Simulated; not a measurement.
The cell is COD entry 9008990, as deposited and not checked against the literature; nothing was relaxed. Its inner coordinates are ideal values, not refined ones.

Input and log of a run on RbO: DFT, PBE, all-electron LAPW, scalar-relativistic.

```yaml
crystal:
  lattice:
    - [-2.1005, 2.9915, 3.5375]
    - [2.1005, -2.9915, 3.5375]
    - [2.1005, 2.9915, -3.5375]
  atoms:
    - { symbol: Rb, position: [0.25, 0.25, 0.0] }
    - { symbol: Rb, position: [0.75, 0.75, 0.0] }
    - { symbol: O, position: [0.625, 0.0, 0.625] }
    - { symbol: O, position: [0.375, 0.0, 0.375] }
kpoints:
  mp_grid: { grid: [5, 7, 7] }
  band_path:
    path:
      - [0.0, 0.0, 0.0]
      - [0.5, 0.5, -0.5]
      - [0.3381439449, 0.6618560551, -0.3381439449]
      - [-0.3381439449, 0.3381439449, 0.3381439449]
      - [0.0, 0.0, 0.0]
      - [0.4287825494, -0.4287825494, 0.4287825494]
      - [0.5712174506, 0.4287825494, -0.4287825494]
      - [0.5, 0.5, -0.5]
      - [0.0, 0.0, 0.0]
    npoints: 8
scf:
  occupations: { method: fermi_dirac, width: 0.01 }
hamiltonian:
  xc: pbe
  pseudopotentials: { kind: all_electron, lapw: { basis_error: 0.001 } }
output:
  forces: true
  stress: true
  eigenvalues: true
  populations: true
  dos: { projected: true, de: 0.2, e_range: [-14, 8] }
```

Output:

```
Warning: crystal.symmetry: narrowed to the stabiliser of the k-point mesh — unitary ops 8 → 2; excluded 6 operations that carry a point of the 5×7×7 mesh (shift [0, 0, 0]) off the mesh (the run samples exactly the mesh kpoints.mp_grid names, as under crystal.symmetry.detect: false, and its converged state has the mesh's symmetry, not the crystal's; ε∞, the Born charges and the force constants of a linear response (`dielectric:` by the response, `phonons.method: dfpt`) are averaged over those of the crystal's operations that the state keeps within a tolerance, where `mesh_tensors`, `unaveraged_element` or `gamma_mean_max_change_ev_ang2` stands beside them; a row that `dielectric.field_direction` solves alone is averaged likewise, with nothing beside; a Γ-centred mesh of equal divisions is mapped onto itself by every operation and keeps the whole group, as does a half-shifted one under kpoints.further_shifts: images)
Rb: projections on atomic orbitals take those of the free atom 1s2 2s2 2p6 3s2 3p6 3d10 4s2 4p6 5s1, of charge +0.00 (hamiltonian.pseudopotentials.projection_atoms)
O: projections on atomic orbitals take those of the free atom 1s2 2s2 2p4, of charge +0.00 (hamiltonian.pseudopotentials.projection_atoms)
LAPW: plane waves up to 12.520 Å⁻¹, error target 1.0e-3 eV per atom; small_component_spin mean_spin; O in spheres of 0.748 Å, 8 of its electrons in bands, Dirac shells []; Rb in spheres of 0.918 Å, 27 of its electrons in bands, Dirac shells []
Engine: dft
Pseudopotentials: kind: all_electron
Pseudopotential: Rb, LAPW, valence charge 27, Koelling and Harmon's equation, gaussian nucleus
Pseudopotential: O, LAPW, valence charge 8, Koelling and Harmon's equation, gaussian nucleus
Functional definition: PBE
  parameter kappa = 0.804
  parameter beta = 0.06672455060314922
  exchange = pbe_x(kappa = kappa, mu = beta*pi^2/3)
  correlation = pbe_c(beta = beta)
Crystal: 4 atoms, lattice volume = 88.914 Å³
Basis set: ecut = 597.2042685027176 eV, 2949 PW (Γ), FFT grids on a1, a2+a3, a3, exchange–correlation at level 2
Bands: 42, of which v1, the nominal top of the filled ones, is band 35 counted from 1 (34 counted from 0)
Symmetry: 2 space group operations
k-points: 123 of 245
Non-local potential: Rb, projectors of the file, none
Non-local potential: O, projectors of the file, none
Initial density: superposition of atomic densities (chi_scale 0.1, normalization cell, long waves kept (reshape's long-wave potential 0.01 eV rms))
Initial wavefunctions: plane waves of lowest kinetic energy (no species holds an atomic orbital)
Functional: x = pbe(κ = 0.804, μ = 0.2195149727645171), c = pbe(β = 0.06672455060314922)
iter 1 solved again at ethr=1.16e-2 eV; its pass at ethr=1.00e-1 eV (dr2=8.11e0 eV) is discarded
SCF iter   1: F=—  HF=-166344.433867 eV  |F-HF|=—  |Δ(HF+E_count)|=         —  Δρ=7.89e-2  dr2=8.11e0  ethr=1.16e-2  ⟨swp⟩=2.0  Hψ=32932  notcnv=0
preconditioner: auto → Resta (q_TF=auto, 2.622 Å⁻¹)  ε∞=2.6  [insulator: Δε(μ)=4.323 eV  Ē_g=17.303 eV  σ=0.010 eV  W_gap=1.00  n_scr=24 (ndim 8)  ℏωp=21.6 eV  f_vac=0.174  D(μ)=0.00/eV (n_scr^D=0)  ε∞_Penn≈2.6]
iter 2 solved again at ethr=9.92e-4 eV; its pass at ethr=1.16e-2 eV (dr2=6.94e-1 eV) is discarded
SCF iter   2: F=—  HF=-166341.263965 eV  |F-HF|=—  |Δ(HF+E_count)|=    3.17e0  Δρ=2.63e-2  dr2=6.94e-1  ethr=9.92e-4  ⟨swp⟩=2.0  Hψ=27402  notcnv=0
SCF iter   3: F=—  HF=-166341.037821 eV  |F-HF|=—  |Δ(HF+E_count)|=   2.26e-1  Δρ=1.51e-2  dr2=3.73e-1  ethr=9.92e-4  ⟨swp⟩=3.0  Hψ=14636  notcnv=0  defer=1
SCF iter   4: F=—  HF=-166340.963221 eV  |F-HF|=—  |Δ(HF+E_count)|=         —  Δρ=5.64e-3  dr2=2.69e-2  ethr=5.32e-4  ⟨swp⟩=3.1  Hψ=15997  notcnv=0  defer=1
the basis was enlarged: its passes take 230.5 KiB over the memory plan, 1 of 1 planned eigensolver slots
SCF iter   5: F=—  HF=-166340.965472 eV  |F-HF|=—  |Δ(HF+E_count)|=   2.25e-3  Δρ=1.05e-3  dr2=2.76e-3  ethr=3.85e-5  ⟨swp⟩=3.0  Hψ=15873  notcnv=0
SCF iter   6: F=—  HF=-166340.967678 eV  |F-HF|=—  |Δ(HF+E_count)|=   2.21e-3  Δρ=3.88e-4  dr2=2.20e-4  ethr=3.95e-6  ⟨swp⟩=3.0  Hψ=15928  notcnv=0
SCF iter   7: F=—  HF=-166340.967959 eV  |F-HF|=—  |Δ(HF+E_count)|=   2.80e-4  Δρ=1.18e-4  dr2=2.26e-5  ethr=3.14e-7  ⟨swp⟩=3.0  Hψ=15823  notcnv=0
SCF iter   8: F=—  HF=-166340.967972 eV  |F-HF|=—  |Δ(HF+E_count)|=   1.36e-5  Δρ=4.57e-5  dr2=2.65e-6  ethr=3.23e-8  ⟨swp⟩=3.0  Hψ=15068  notcnv=0
SCF iter   9: F=—  HF=-166340.967974 eV  |F-HF|=—  |Δ(HF+E_count)|=   1.18e-6  Δρ=9.73e-6  dr2=1.33e-7  ethr=3.79e-9  ⟨swp⟩=3.0  Hψ=14682  notcnv=0
SCF iter  10: F=-166340.967974 eV  HF=-166340.967974 eV  |F-HF|=1.72e-8  |Δ(HF+E_count)|=   2.14e-7  Δρ=3.41e-6  dr2=1.54e-8  ethr=1.90e-10  ⟨swp⟩=3.0  Hψ=14616  notcnv=0
SCF 1 converged in 10 iterations: F = -166340.967974 eV  dr2 = 1.54e-8
the search or the solves at the SCF's close seem to have found levels that the self-consistency loop had missed (the run counts 1). By its estimate they hold under 1e-12 electrons; where the run keeps them, the occupations were computed again with them
NSCF: frozen V_eff on 65 k-points
SCF converged after 10 iterations
Free energy (F): -166340.967974 eV
Harris-Foulkes:  -166340.967974 eV  (|F-HF|=1.72e-8)
Internal energy: -166340.967974 eV  (E = F + TS)
E sigma→0 (E₀):  -166340.967974 eV
Fermi energy:    8.133118 eV
--- Per-component energies (eV) ---
  E_band       = -7635.236807
  E_kinetic    = 170897.283238
  E_xc         = -5955.578444
  E_electrostatic = -331282.672767  (all electrons and nuclei)
  E_smearing   = -0.000000  (= −TS)
  E_closure    = 0.000000  (closes the sum)
  E_atoms      = -166325.206542  (free atoms, spherical and without spin; not in F)
  Σ components = -166340.967974   (vs F -166340.967974, Δ=0.00e0)
  Basis errors (estimates in eV, not in F): energy 5.7e-4 per atom: plane waves 5.4e-4 (3.3e-4 summed), levels above the bands 2.8e-274, relativity 2.6e-7, radial functions 2.8e-5, core shells 5.4e-11; eigenvalues (radial functions only) 8.4e-6; not estimated: angular momenta, meshes, grids; target (lapw.basis_error) 1.0e-3; muffin-tin radii O 0.748 Å, Rb 0.918 Å
--- Forces (eV/Å), atoms counted from 1 ---
  atom   1  Rb    -0.00000056    -0.00000012     0.17408455
  atom   2  Rb     0.00000056     0.00000012    -0.17408455
  atom   3  O      0.00000067     0.35123937    -0.00000278
  atom   4  O     -0.00000067    -0.35123937     0.00000278
  max |Σ_I F_I| component: 0.00e0 eV/Å
--- Stress (GPa, compression-positive) ---
        0.684709       0.000002       0.000014
        0.000002       2.258945       0.000024
        0.000014       0.000024       0.801730
  P = ⅓ Tr σ = 1.2485 GPa (12.485 kbar)
--- Band table (eV; the first three rows and the last of 123) ---
  k-point 0: bands = ["-498.6539", "-498.6538", "-285.5078", "-285.5078", "-212.3829", "-212.3829", "-212.3797", "-212.3797", "-212.3743", "-212.3743", "-91.5480", "-91.5479", "-91.5464", "-91.5464", "-91.5424", "-91.5424", "-91.5405", "-91.5405", "-91.5402", "-91.5402", "-19.7635", "-19.4845", "-13.1028", "-7.1267", "-4.2325", "-4.1796", "-3.7541", "-3.5437", "-3.4241", "-3.2908", "1.8735", "3.3511", "3.3702", "6.7003", "7.2129", "9.0980", "10.3284", "11.5700", "12.7147", "13.6004", "13.7316", "14.4892"]
  k-point 1: bands = ["-498.6539", "-498.6538", "-285.5078", "-285.5078", "-212.3829", "-212.3829", "-212.3797", "-212.3797", "-212.3743", "-212.3743", "-91.5480", "-91.5479", "-91.5464", "-91.5464", "-91.5424", "-91.5424", "-91.5405", "-91.5405", "-91.5402", "-91.5402", "-19.7421", "-19.4952", "-13.1215", "-7.1345", "-4.2019", "-4.1602", "-3.7736", "-3.6119", "-3.3896", "-3.3786", "1.8938", "3.3611", "3.4425", "6.6802", "7.1251", "9.3215", "10.7553", "11.8222", "12.9691", "13.2100", "13.8927", "14.1771"]
  k-point 2: bands = ["-498.6539", "-498.6538", "-285.5078", "-285.5078", "-212.3829", "-212.3829", "-212.3797", "-212.3797", "-212.3743", "-212.3743", "-91.5480", "-91.5479", "-91.5464", "-91.5464", "-91.5424", "-91.5424", "-91.5405", "-91.5405", "-91.5402", "-91.5402", "-19.6932", "-19.5190", "-13.1645", "-7.1521", "-4.2465", "-4.1719", "-3.8899", "-3.6104", "-3.4362", "-3.3178", "1.9489", "3.3964", "3.5820", "6.6363", "6.8929", "9.8618", "11.3757", "12.2296", "12.5679", "13.6474", "14.1239", "14.1936"]
  k-point 122: bands = ["-498.6539", "-498.6538", "-285.5078", "-285.5078", "-212.3829", "-212.3829", "-212.3797", "-212.3797", "-212.3743", "-212.3743", "-91.5479", "-91.5479", "-91.5464", "-91.5464", "-91.5424", "-91.5424", "-91.5405", "-91.5405", "-91.5402", "-91.5402", "-19.6790", "-19.5325", "-13.1677", "-7.1661", "-4.1964", "-4.1031", "-3.8341", "-3.6495", "-3.5065", "-3.3923", "1.9674", "3.4372", "3.5577", "6.6538", "6.8884", "9.9940", "11.3498", "12.3375", "12.6354", "13.5808", "14.0300", "14.5632"]
--- Löwdin populations: 4 sites ---
  site symbol       q [e]
     0     Rb     36.1371
     1     Rb     36.1371
     2      O      8.7227
     3      O      8.7227
  spilling = 0.003114 (of n_electrons = 90.000000)
```

Timing: the run behind this (4 atoms in its input) took 4.5 min of wall time on one thread (processor not recorded). The program was a development build.
